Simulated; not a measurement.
Crystal: CuO.

```
Cu O
1.0
     0.00000   -2.11656   -2.11656
    -2.11656    0.00000   -2.11656
     2.11656    2.11656   -4.23312
Cu O
2 2
Direct
  0.50389 0.47699 0.48801
  0.00389 0.97699 0.98801
  0.74611 0.77301 0.76199
  0.24611 0.27301 0.26199
```

The cell comes from a database or a generator and needn't be the stable form of this composition.

The cell isn't the ideal one: all O atoms moved 0.2 Å in one direction.

Base run:

- Program: an electronic-structure code
- Functional: PBE
- Potentials or basis: built-in PAW
- Cutoff: 420 eV (not typed: the program's choice for these potentials)
- k mesh: 10 × 10 × 6
- Occupations: fermi-dirac, width 0.05 eV
- Spin: no spin polarisation
- Hubbard terms: Cu d U = 8 eV

Its results: band gap on the k mesh none (metal or under the smearing width); pressure 10.7 GPa; largest force 1.410 eV/Å.

Task: After a change of settings the same cell gave: band gap on the k mesh none (metal or under the smearing width); pressure 7.5 GPa; largest force 1.318 eV/Å. Which change was it?
A. hubbard terms from Cu d U = 8 eV to none; hubbard projectors from ortho-atomic (the default) to none
B. hubbard terms from Cu d U = 8 eV to Cu d U = 4 eV
C. hubbard terms from Cu d U = 8 eV to Cu d U = 6 eV

Result: B.

Caveats: the run has no spin polarisation; U without spin polarisation on a metal has little footing; forces of over 1 eV/Å show positions far from the minimum, so gaps and moduli don't describe the material at rest.

Cost: 8 timed runs behind this (inputs of 4 atoms) took 69 to 82 s of wall time each (median 79 s), on 2 threads of Arm Neoverse V2. Launch command: `dft run input.yaml --threads 2 --pin off --max-ram 5632MiB --backend cpu --events-out ev --progress --plain --runs-dir out`. The hosts were shared, so the times are rough. The program was a development build.
